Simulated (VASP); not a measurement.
The system is WO3.

```
W O
1.0
     7.29800    0.00000    0.00000
    -3.64900    6.32025    0.00000
     0.00000    0.00000    3.89900
W O
3 9
Direct
  0.00000 0.50000 0.00000
  0.50000 0.50000 0.00000
  0.50000 0.00000 0.00000
  0.42400 0.21200 0.00000
  0.21200 0.78800 0.00000
  0.78800 0.57600 0.00000
  0.57600 0.78800 0.00000
  0.78800 0.21200 0.00000
  0.21200 0.42400 0.00000
  0.00000 0.50000 0.50000
  0.50000 0.50000 0.50000
  0.50000 0.00000 0.50000
```

Program: VASP 6.6.1. Alike in all runs: level PBEsol; potentials or basis VASP PAW PBE potentials, release 64 (W_sv, O); no spin polarisation; cell as given; k mesh 3 × 3 × 5; cutoff (eV) 520; smearing gaussian 0.02 eV. Hardware: 1 thread of Intel(R) Xeon(R) 6975P-C (Granite Rapids), with other jobs on the host.

Problem. Order these runs on this cell by their wall time, lowest first.
A. task dielectric tensor
B. task density of states; k mesh for the DOS 5 × 5 × 8; occupations for the DOS tetrahedron
C. task electric field gradients

Solution. C (77 s), B (160 s), A (680 s).

Caveats: spin-orbit coupling is left out, which moves the levels of the heavy elements (some runs); an odd mesh through Γ misses points on the zone boundary, where band edges often lie (some runs); the gap is small at this level, which inflates the dielectric constant (some runs).
